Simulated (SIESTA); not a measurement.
## BPO4 under changes of volume

One of the cells (10.384 Å³/atom); the others are scaled copies at fixed shape and fractional positions:

```
P O B
1.0
    -2.16600    2.16600    3.32000
     2.16600   -2.16600    3.32000
     2.16600    2.16600   -3.32000
P O B
1 4 1
Direct
  0.00000 0.00000 0.00000
  0.00700 0.60900 0.87800
  0.87100 0.99300 0.60200
  0.73100 0.12900 0.12200
  0.39100 0.26900 0.39800
  0.75000 0.25000 0.50000
```

| Quantity | Value |
| --- | --- |
| Program | SIESTA 5.4.2 |
| Functional | PBEsol |
| Potentials or basis | PseudoDojo 0.4 standard (PBEsol files) |
| Basis | DZP (energy shift 0.003 Ry) |
| Grid cutoff | 800 Ry |
| Energy shift | 0.003 Ry |
| k mesh | 7 × 7 × 7 |
| Occupations | fermi-dirac, width 0.05 eV |
| Spin | no spin polarisation |

```tsv
volume (Å³/atom)	energy over the lowest point (meV/atom)	pressure (GPa)	gap on the mesh (eV)	largest force (eV/Å)
9.761	58.81	22.2	8.47	1.906
9.969	33.95	16.3	8.27	1.646
10.176	?	?	?	?
10.384	5.19	6.2	7.85	1.311
10.592	0.00	1.9	7.64	1.242
10.799	0.15	-2.0	7.42	1.235
11.007	5.11	-5.6	7.21	1.277
```

Question: What does the run at 10.176 Å³/atom give?

Answer: Energy over the lowest point 16.31 meV/atom; pressure 11.0 GPa; gap on the mesh 8.06 eV; largest force 1.445 eV/Å.

Worked out: A Birch-Murnaghan fit of order 3 (a polynomial in V^(-2/3)) to the other rows has its minimum at 10.69 Å³/atom with B0 = V·E''(V) = 203 GPa and B' = 4.1 at fixed shape and positions, which overstates the stiffness. It gives 16.35 meV/atom at 10.176 Å³/atom, against the run's 16.31, and -dE/dV = 11.0 GPa, against 11.0. A straight line through the other rows of the gap, of slope -10.5 eV per unit of ln V, gives 8.05 eV, against the run's 8.06.

Energies are extrapolated to zero smearing.

Caveats: an odd mesh through Γ misses points on the zone boundary, where band edges often lie; the basis of atomic orbitals isn't converged, which shifts pressures, moduli and gaps; forces of over 1 eV/Å show positions far from the minimum, so gaps and moduli don't describe the material at rest.

Timing: 7 timed runs behind this (PBEsol single point; inputs of 6 atoms) needed 72 to 81 s of wall time each (median 76 s), on one thread of Arm Neoverse V1. Launch command of the longest: `siesta < BPO4.fdf > BPO4.out 2>&1`. The hosts were shared with other jobs, which can slow a run.
